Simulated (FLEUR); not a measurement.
# CuPd (Skaergaardite): band structure with PBEsol

The system is CuPd (Skaergaardite).

```
Pd Cu
1.0
     2.98800    0.00000    0.00000
     0.00000    2.98800    0.00000
     0.00000    0.00000    2.98800
Pd Cu
1 1
Direct
  0.50000 0.50000 0.50000
  0.00000 0.00000 0.00000
```

| Quantity | Value |
| --- | --- |
| Program | FLEUR MaX-R8.1 (later development tree) |
| Task | band structure |
| Functional | PBEsol |
| Potentials or basis | all-electron |
| Basis | FLAPW |
| Kmax | 4.71 1/bohr |
| k mesh | 7 × 7 × 7 |
| Occupations | fermi-dirac, width 0.05 eV |
| Spin | spin-orbit coupling, no magnetisation |
| Gmax | 14.6 1/bohr |
| Muffin-tin radii | Pd 2.45, Cu 2.08 bohr |
| lmax | Pd 10, Cu 8 |
| lnonsphr | Pd 10, Cu 8 |
| Local orbitals a species | Pd 5, Cu 5 |
| Max iterations | 60 |
| Mixing factor | 0.05 |
| Mixer | Anderson |
| Mixer history | 15 |
| Density convergence | 1e-05 me/bohr^3 |

```json
{
  "Band gap along the path": "none (metal or under the smearing width)",
  "Valence electrons inside the program's atomic spheres": "Pd 16.77; Cu 17.53 (radii Pd 2.45, Cu 2.08 bohr)"
}
```

Levels at the corners of the path, in eV from the Fermi level:
```
point  band 32  band 33  band 34  band 35  band 36  band 37  band 38  band 39  band 40  band 41
    Γ    -1.05    -0.19    -0.19    -0.19    -0.19     0.08     0.08     8.58     8.58     9.07
    X    -1.88    -1.54    -1.54    -0.97    -0.97    -0.56    -0.56     1.13     1.13    14.58
    M    -0.26     0.04     0.04     0.11     0.11     0.74     0.74     0.90     0.90     6.76
    Γ    -1.05    -0.19    -0.19    -0.19    -0.19     0.08     0.08     8.58     8.58     9.07
    R    -1.18    -0.17    -0.17    -0.17    -0.17     6.34     6.34     7.62     7.62     8.07
    X    -1.88    -1.54    -1.54    -0.97    -0.97    -0.56    -0.56     1.13     1.13    14.58
    M    -0.26     0.04     0.04     0.11     0.11     0.74     0.74     0.90     0.90     6.76
    R    -1.18    -0.17    -0.17    -0.17    -0.17     6.34     6.34     7.62     7.62     8.07
```

Core levels (eV from the Fermi level):
```
atom                                                                                                                             levels
1 Pd  1s1/2 -24137.8, 2s1/2 -3522.6, 2p1/2 -3267.8, 2p3/2 -3108.6, 3s1/2 -633.8, 3p1/2 -533.3, 3p3/2 -505.5, 3d3/2 -327.4, 3d5/2 -321.8
2 Cu                                                                           1s1/2 -8837.8, 2s1/2 -1058.4, 2p1/2 -927.1, 2p3/2 -906.7
```

It took 22 min on 1 thread of Intel(R) Xeon(R) 6975P-C (Granite Rapids), with other jobs on the host, peak memory 0.35 GiB.
